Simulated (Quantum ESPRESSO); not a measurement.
## TlBr under changes of volume

One of the cells (37.328 Å³/atom); the others are scaled copies at fixed shape and fractional positions:

```
Tl Br
1.0
     0.00000    3.34204    3.34204
     3.34204    0.00000    3.34204
     3.34204    3.34204    0.00000
Tl Br
1 1
Direct
  0.00000 0.00000 0.00000
  0.50000 0.50000 0.50000
```

The cell comes from a database or a generator and needn't be the stable form of this composition.

| Item | Value |
| --- | --- |
| Program | Quantum ESPRESSO 7.5 |
| Functional | PBE |
| Potentials or basis | SSSP 1.3 efficiency PBE |
| Cutoff | 748 eV |
| Density cutoff | 5987 eV |
| k mesh | 7 × 7 × 7 |
| Occupations | fermi-dirac, width 0.05 eV |
| Spin | no spin polarisation |

```tsv
volume (Å³/atom)	energy over the lowest point (meV/atom)	pressure (GPa)	gap on the mesh (eV)
35.088	22.34	1.9	2.26
35.835	13.78	1.4	2.32
36.582	7.47	1.0	2.38
37.328	?	?	?
38.075	0.80	0.2	2.49
38.821	0.00	-0.1	2.54
39.568	0.65	-0.4	2.59
```

Question: What does the run at 37.328 Å³/atom give?

Answer: Energy over the lowest point 3.24 meV/atom; pressure 0.6 GPa; gap on the mesh 2.44 eV.

Worked out: A Birch-Murnaghan fit of order 3 (a polynomial in V^(-2/3)) to the other rows has its minimum at 38.84 Å³/atom with B0 = V·E''(V) = 16.2 GPa and B' = 4.8. It gives 3.23 meV/atom at 37.328 Å³/atom, against the run's 3.24, and -dE/dV = 0.7 GPa, against 0.6. A straight line through the other rows of the gap, of slope 2.75 eV per unit of ln V (its deformation potential), gives 2.43 eV, against the run's 2.44.

Energies are extrapolated to zero smearing.

Caveats: spin-orbit coupling is left out, which as a rule narrows the gap of such compounds by several tenths of an eV; an odd mesh through Γ misses points on the zone boundary, where band edges often lie.

Run times: 7 timed runs behind this (PBE single point; inputs of 2 atoms) took 41 to 50 s of wall time each (median 46 s), on one thread of Arm Neoverse V1. Launch command: `OMP_NUM_THREADS=1 pw.x -in pw.in > pw.out`. The hosts were shared with other jobs.
